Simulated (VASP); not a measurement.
The system is LuIO.

```xyz
6
Lattice="3.8585 0.0000 0.0000 0.0000 3.8585 0.0000 0.0000 0.0000 9.1890" Properties=species:S:1:pos:R:3 pbc="T T T"
Lu    1.9292    0.0000    5.6617
Lu    0.0000    1.9292    3.5273
I     0.0000    1.9292    7.5425
I     1.9292    0.0000    1.6465
O     1.9292    1.9292    4.5945
O     0.0000    0.0000    4.5945
```

* Program: VASP 6.6.1
* Task: single point
* Functional: PBE
* Potentials or basis: VASP PAW PBE potentials, release 64 (Lu, I, O)
* Cutoff: 520 eV
* k mesh: 7 × 7 × 3
* Occupations: fermi-dirac, width 0.05 eV
* Spin: no spin polarisation

On this cell: pressure 2.3 GPa; largest force 0.223 eV/Å; band gap on the k mesh 3.29 eV, indirect (least direct gap 3.49 eV).

The same run follows on a disturbed copy (atoms moved at random, drawn with an rms of 0.05 Å):

```
Lu I O
1.0
     3.85850    0.00000    0.00000
     0.00000    3.85850    0.00000
     0.00000    0.00000    9.18900
Lu I O
2 2 2
Direct
  0.50062 0.00987 0.62414
  0.00864 0.50081 0.37923
  0.00096 0.50985 0.81756
  0.49493 0.98223 0.17918
  0.48396 0.49828 0.50179
  0.98377 0.00573 0.50293
```

Task: What changes?

Result: The energy moves by +16.8 meV/atom; pressure 1.2 GPa; largest force 0.994 eV/Å; band gap on the k mesh 3.42 eV, indirect (least direct gap 3.54 eV).

Forces in eV/Å, atoms in the order of the input:
```
Lu  -0.354 -0.238 -0.786
Lu  -0.594  0.063  0.795
I   -0.052 -0.033  0.422
I   -0.005  0.088 -0.166
O    0.537  0.328 -0.032
O    0.469 -0.207 -0.233
```

Stress tensor (GPa, compression positive):
```
 1.37  0.01  0.20
 0.01  0.95 -0.67
 0.20 -0.67  1.23
```

Caveats: spin-orbit coupling is left out, which moves the levels of the heavy elements; an odd mesh through Γ misses points on the zone boundary, where band edges often lie; this functional lacks dispersion, which binds the layers, so the pressure and a relaxed spacing across them are unreliable (some runs).

Run times: of two timed runs behind this (PBE single point; inputs of 6 atoms), the shorter took 97 s of wall time and the longer 5.7 min, on one MPI rank of Intel Xeon 6975P-C (Granite Rapids). Launch command: `mpirun -np 1 vasp_std > vasp.out`. The hosts were shared with other jobs, which can slow a run.
